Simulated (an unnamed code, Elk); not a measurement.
# Where the states of YZn lie

```cif
data_structure
_symmetry_space_group_name_H-M 'Fm-3m'
_symmetry_Int_Tables_number 225
_cell_length_a 5.9260
_cell_length_b 5.9260
_cell_length_c 5.9260
_cell_angle_alpha 90.000
_cell_angle_beta 90.000
_cell_angle_gamma 90.000
_cell_volume 208.10
loop_
_atom_site_label
_atom_site_type_symbol
_atom_site_symmetry_multiplicity
_atom_site_Wyckoff_symbol
_atom_site_fract_x
_atom_site_fract_y
_atom_site_fract_z
_atom_site_occupancy
Y1 Y 4 a 0.00000 0.00000 0.00000 1
Zn1 Zn 4 b 0.50000 0.00000 0.00000 1
```

The runs use the primitive cell with vectors (0.000, 2.963, 2.963), (2.963, 0.000, 2.963), (2.963, 2.963, 0.000) Å, to which the k mesh refers.

Structure from Materials Project entry mp-179 (possibly hypothetical), not relaxed further.

Spin polarisation is left out, and whether a magnetic state lies lower isn't shown here.

These are results of DFT, PBE, all-electron APW+lo, Dirac cores, scalar-relativistic bands in Elk 11.2.3 with local patches, not measurements.

Sampling and basis: a Γ-centred 8×8×8 k mesh, Fermi–Dirac smearing of 0.0816 eV, R·Kmax = 8 on the mean sphere radius, lmax = 10, no spin polarisation; the unnamed code's LAPW agrees with Elk's plain run of this crystal in finding no gap (where the two part, Elk's levels and gaps are left out).

States per eV and cell, averaged over 0.4 eV, from -7.4 to 5.9 eV, with energies (bin centres) from the Fermi level; empty bins are left out. The partial columns, the largest 4 alone, are parts inside the muffin-tin spheres by angular momentum, or the part between the spheres (interstitial), summed over atoms of an element.

| E (eV) | total | Zn d | interstitial | Y d | Zn p |
| --- | --- | --- | --- | --- | --- |
| -7.4 | 8.78 | 8.49 | 0.26 | 0.02 | 0.00 |
| -7.0 | 17.16 | 16.58 | 0.50 | 0.04 | 0.00 |
| -6.6 | 0.01 | 0.00 | 0.01 | 0.00 | 0.00 |
| -6.2 | 0.10 | 0.00 | 0.06 | 0.00 | 0.00 |
| -5.8 | 0.22 | 0.00 | 0.13 | 0.00 | 0.00 |
| -5.4 | 0.32 | 0.00 | 0.19 | 0.00 | 0.00 |
| -5.0 | 0.45 | 0.00 | 0.25 | 0.01 | 0.01 |
| -4.7 | 0.65 | 0.01 | 0.34 | 0.02 | 0.01 |
| -4.3 | 1.25 | 0.01 | 0.61 | 0.07 | 0.01 |
| -3.9 | 1.75 | 0.01 | 0.81 | 0.12 | 0.01 |
| -3.5 | 0.43 | 0.00 | 0.20 | 0.03 | 0.00 |
| -2.7 | 0.01 | 0.00 | 0.01 | 0.00 | 0.00 |
| -2.3 | 0.14 | 0.00 | 0.09 | 0.02 | 0.02 |
| -2.0 | 0.50 | 0.00 | 0.31 | 0.06 | 0.06 |
| -1.6 | 1.06 | 0.01 | 0.65 | 0.15 | 0.14 |
| -1.2 | 1.56 | 0.01 | 0.95 | 0.22 | 0.22 |
| -0.8 | 1.31 | 0.01 | 0.79 | 0.21 | 0.18 |
| -0.4 | 1.95 | 0.04 | 1.13 | 0.44 | 0.23 |
| 0.0 | 2.16 | 0.05 | 1.17 | 0.64 | 0.24 |
| 0.4 | 2.59 | 0.03 | 1.22 | 0.90 | 0.37 |
| 0.7 | 2.29 | 0.03 | 1.04 | 0.81 | 0.35 |
| 1.1 | 1.27 | 0.02 | 0.57 | 0.46 | 0.18 |
| 1.5 | 0.68 | 0.01 | 0.31 | 0.25 | 0.09 |
| 1.9 | 0.74 | 0.02 | 0.32 | 0.32 | 0.06 |
| 2.3 | 1.42 | 0.03 | 0.60 | 0.64 | 0.10 |
| 2.7 | 2.11 | 0.05 | 0.81 | 1.07 | 0.11 |
| 3.1 | 2.36 | 0.05 | 0.78 | 1.40 | 0.07 |
| 3.4 | 2.74 | 0.04 | 0.75 | 1.85 | 0.05 |
| 3.8 | 2.30 | 0.03 | 0.66 | 1.43 | 0.06 |
| 4.2 | 2.67 | 0.05 | 0.85 | 1.39 | 0.13 |
| 4.6 | 1.67 | 0.04 | 0.57 | 0.71 | 0.15 |
| 5.0 | 0.99 | 0.03 | 0.35 | 0.41 | 0.10 |
| 5.4 | 1.24 | 0.04 | 0.46 | 0.48 | 0.15 |
| 5.8 | 1.78 | 0.05 | 0.67 | 0.63 | 0.23 |

(1) Which of the resolved shells contributes most within 0.3 eV of the Fermi level?

(2) Where is the centre of the filled Zn d states between -15 eV and the top of the filled states?

Results:

(1) Y d, with 31 % of all states there; Zn p follows with 12 %.

(2) -7.03 eV from the Fermi level.

Wall-clock with 2 atoms in the input: unnamed code, 17 s, on one thread (processor not recorded). Time covers all that its run computed. The unnamed code was a development build.
